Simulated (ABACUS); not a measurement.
Write the native input for ABACUS 3.10.1 that does the following.

* Task: single point
* Functional: SCAN
* Potentials or basis: SG15 ONCV 1.2 PBE
* Cutoff: 1361 eV
* Density cutoff: 5442 eV
* Basis: DZP LCAO (the cutoffs set its grid)
* k mesh: 7 × 7 × 7
* Occupations: fermi-dirac, width 0.05 eV
* Spin: no spin polarisation
* Orbital files: Si Si_confined-atom_7au_2s2p1d.orb, C C_confined-atom_6au_2s2p1d.orb
* Radial cutoff of the potentials (pseudo_rcut): 10 bohr
* SCF threshold on the density: 1e-07
* Max SCF steps: 100
* Eigensolver: genelpa
* Mixing: broyden
* Mixing share: 0.7
* Symmetry key: 1
* Bands: 14

The system is SiC (Moissanite 3C).

```xyz
2
Lattice="0.0000 2.1790 2.1790 2.1790 0.0000 2.1790 2.1790 2.1790 0.0000" Properties=species:S:1:pos:R:3 pbc="T T T"
Si    0.0000    0.0000    0.0000
C     3.2685    3.2685    3.2685
```

The input as run:

INPUT

```
INPUT_PARAMETERS
suffix              SiC
calculation         scf
basis_type          lcao
pseudo_dir          ./
orbital_dir         ./
symmetry            1
dft_functional      scan
ecutwfc             100
pseudo_rcut         10
nspin               1
nbands              14
ks_solver           genelpa
smearing_method     fd
smearing_sigma      0.00367493
scf_thr             1e-07
scf_nmax            100
mixing_type         broyden
mixing_beta         0.7
cal_force           1
cal_stress          1
mixing_tau          1
out_mul             1
out_chg             1
```

STRU

```
ATOMIC_SPECIES
Si 28.0850 Si_ONCV_PBE-1.2.upf
C 12.0110 C_ONCV_PBE-1.2.upf

NUMERICAL_ORBITAL
Si_confined-atom_7au_2s2p1d.orb
C_confined-atom_6au_2s2p1d.orb

LATTICE_CONSTANT
1.8897261246

LATTICE_VECTORS
0.0000000000 2.1790000000 2.1790000000
2.1790000000 0.0000000000 2.1790000000
2.1790000000 2.1790000000 0.0000000000

ATOMIC_POSITIONS
Direct

Si
0.0
1
0.0000000000 0.0000000000 0.0000000000 1 1 1

C
0.0
1
0.7500000000 0.7500000000 0.7500000000 1 1 1
```

KPT

```
K_POINTS
0
Gamma
7 7 7 0 0 0
```

Potentials or basis: SG15 ONCV 1.2 PBE, DZP LCAO (the cutoffs set its grid).

Run with:

```bash
$ OMP_NUM_THREADS=1 mpirun -np 4 abacus > log
```

Results of the run:

```
Pressure               : 5.7 GPa
Band gap on the k mesh : 1.94 eV, indirect (least direct gap 5.18 eV)
Mulliken charges       : Si +0.26; C -0.26 e
```

Caveat: the atomic orbitals were generated for these runs and aren't a published set; Mulliken charges move with the basis; the potentials were made for another functional, which shifts forces and pressure; an odd mesh through Γ misses points on the zone boundary, where band edges often lie; the basis of atomic orbitals isn't converged, which shifts pressures, moduli and gaps.

Wall time 11 s on 4 MPI ranks on Intel(R) Xeon(R) Platinum 8488C (Sapphire Rapids) (shared host), peak memory 0.4 GiB a rank.
